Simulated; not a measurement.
Input of a run:

File input.yaml:

```yaml
crystal:
  lattice:
    - [0.0, 2.912, 2.912]
    - [2.912, 0.0, 2.912]
    - [2.912, 2.912, 0.0]
  atoms:
    - { symbol: Th, position: [0.5, 0.5, 0.5] }
    - { symbol: P, position: [0.0, 0.0, 0.0] }
hamiltonian:
  xc: lda
  pseudopotentials: { kind: paw }
kpoints:
  mp_grid: { grid: [8, 8, 8] }
scf:
  occupations: { method: gaussian, width: 0.02 }
output:
  forces: true
  stress: true
  eigenvalues: true
```

Potentials or basis: built-in PAW.

The run is started by

```sh
$ dft run input.yaml --threads 2 --pin off --max-ram 5632MiB --backend cpu --events-out ev --progress --plain --runs-dir out
```

Estimate the band gap on the k mesh.

none (metal or under the smearing width).

What does it give for the pressure?

-2.9 GPa.

Caveat: spin-orbit coupling is left out, which moves the levels of the heavy elements; the PAW data sets come from PBE, with cores solved anew for the run's functional, which leaves a small shift of forces and pressure.

The LDA single point behind this (2 atoms in its input) needed 0.67 s (wall time) on 2 threads of Arm Neoverse V2, with a peak memory of 0.31 GiB. The host was shared, so the time is rough. The program was a development build.
